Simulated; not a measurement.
SiO2:

```
Si O
1.0
     4.91497    0.00000    0.00000
    -2.45748    4.25649    0.00000
     0.00000    0.00000    5.43130
Si O
3 6
Direct
  0.46891 0.00000 0.33333
  0.00000 0.46891 0.66667
  0.53109 0.53109 0.00000
  0.85583 0.58661 0.88178
  0.73078 0.14417 0.54844
  0.41339 0.26922 0.21511
  0.14417 0.73078 0.45156
  0.58661 0.85583 0.11822
  0.26922 0.41339 0.78489
```

The cell comes from a database or a generator and needn't be the stable form of this composition.

Base run:

```yaml
Program: an electronic-structure code
Functional: PBE
Potentials_or_basis: built-in PAW
Cutoff: "420 eV (not typed: the program's choice for these potentials)"
k_mesh: 6 × 6 × 5
Occupations: fermi-dirac, width 0.05 eV
Spin: no spin polarisation
```

Its results: band gap on the k mesh 5.95 eV, indirect (least direct gap 6.25 eV); pressure 5.5 GPa; largest force 0.285 eV/Å.

Problem. The run is repeated on the same cell with these changes: functional from PBE to LDA. What comes out?

Solution. Band gap on the k mesh 5.71 eV, indirect (least direct gap 6.02 eV); pressure -2.0 GPa; largest force 0.060 eV/Å.

LDA binds more tightly than PBE, so the same cell stands under less pressure.

Caveats: the PAW data sets come from PBE, with cores solved anew for the run's functional, which leaves a small shift of forces and pressure (some runs).

Wall-clock times with 9 atoms in the input: PBE band structure, 13 s; LDA band structure, 18 s. They ran on 4 threads of Arm Neoverse V2. Launch command: `dft run input.yaml --threads 4 --pin off --max-ram 11264MiB --backend cpu --events-out ev --progress --plain --runs-dir out`. The times give a sense of scale, and aren't a controlled comparison. The hosts were shared, so the times are rough. The program was a development build.
